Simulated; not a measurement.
**NbRu: compression at zero temperature**

An exercise on one series of results from a longer session: the logs are not shown, and one member is left open.

Program: an electronic-structure code. Level of theory: DFT PBE, scalar-relativistic, plane waves, PAW. These are calculated values, not measurements.

1 further run of the same task is left out (set aside as unsound or not needed).

## The structure to begin with

The structure is cubic, space group Pm-3m (No. 221). The conventional cell has a = 3.173 Å, b = 3.173 Å, c = 3.173 Å, α = 90.00°, β = 90.00°, γ = 90.00°. Nb (site symmetry m-3m) is surrounded by 8 Ru at 2.75 Å. Around Ru (site symmetry m-3m) lie 8 Nb at 2.75 Å.

Structure file:

```
CELL_PARAMETERS angstrom
3.17332 0.00000 0.00000
0.00000 3.17332 0.00000
0.00000 0.00000 3.17332
ATOMIC_POSITIONS crystal
Nb 0.00000 0.00000 0.00000
Ru 0.50000 0.50000 0.50000
```

This cell was relaxed beforehand with the same method: volume 15.98 Å³/atom, gap on the mesh none (metal).

Set-up of the first run:

Contents of input.yaml:

```yaml
crystal:
  lattice:
    - [3.2034386952, 0.0, 0.0]
    - [0.0, 3.2034386952, 0.0]
    - [0.0, 0.0, 3.2034386952]
  atoms:
    - { symbol: Nb, position: [0.0, 0.0, 0.0] }
    - { symbol: Ru, position: [0.5, 0.5, 0.5] }
basis:
  ecutwfc: 420
kpoints:
  mp_grid: { grid: [14, 14, 14] }
hamiltonian:
  xc: pbe
scf:
  occupations: { method: gaussian, width: 0.1 }
output:
  forces: true
  stress: true
  eigenvalues: true
relax:
  adjacent_minimum: "off"
  f_tol: 0.008
  max_steps: 50
  cell: { stress_tol: 0.08, p_target: -3.0 }
```

Among the steps run: -3 GPa; Target pressure 3 GPa; 8 GPa; Relaxing at 15 GPa; Target pressure 30 GPa; Relaxing at 60 GPa.

One of the session's tables, all rows but one given; the rest of the session is left out.

It belongs to the step «Volume, cell and gap against pressure». Lengths are those of the vectors of the cell that was run:

| P (GPa) | V (Å³/atom) | a (Å) | b (Å) | c (Å) | ΔH (eV/atom) |
| --- | --- | --- | --- | --- | --- |
| -3 | 16.19 | 3.187 | 3.187 | 3.187 | -0.301 |
| 0 | 15.98 | 3.173 | 3.173 | 3.173 | 0.000 |
| 3 | 15.78 | 3.160 | 3.160 | 3.160 | 0.297 |
| 8 | 15.47 | 3.140 | 3.140 | 3.140 | 0.785 |
| 15 | ? | ? | ? | ? | ? |
| 30 | 14.41 | 3.066 | 3.066 | 3.066 | 2.832 |
| 60 | 13.39 | 2.992 | 2.992 | 2.992 | 5.428 |

Q: Estimate the row for P (GPa) = 15 from the others.

Worked estimate for «V (Å³/atom)». A straight line through the neighbours (8, 15.47) and (30, 14.41) gives 15.47 + (14.41 − 15.47) × (15 − 8) / (30 − 8) = 15.13; a parabola fitted to 4 rows on both sides gives 15.11.

**Answer.** V (Å³/atom): 15.09; a (Å): 3.114; b (Å): 3.114; c (Å): 3.114; ΔH (eV/atom): 1.452. In «V (Å³/atom)» the line misses by +0.04 and the parabola by +0.02.

ΔH is E + PV over the energy at zero pressure; a, b and c are the vectors of the computed cell. 

Run times: 7 timed runs behind this (inputs of 2 atoms) took 22 to 36 s of wall time each (median 27 s), on one thread of Arm Neoverse V1 (where recorded). Among them: PBE cell relaxation, 22 s. Some hosts were shared, so the times are rough. The program was a development build.
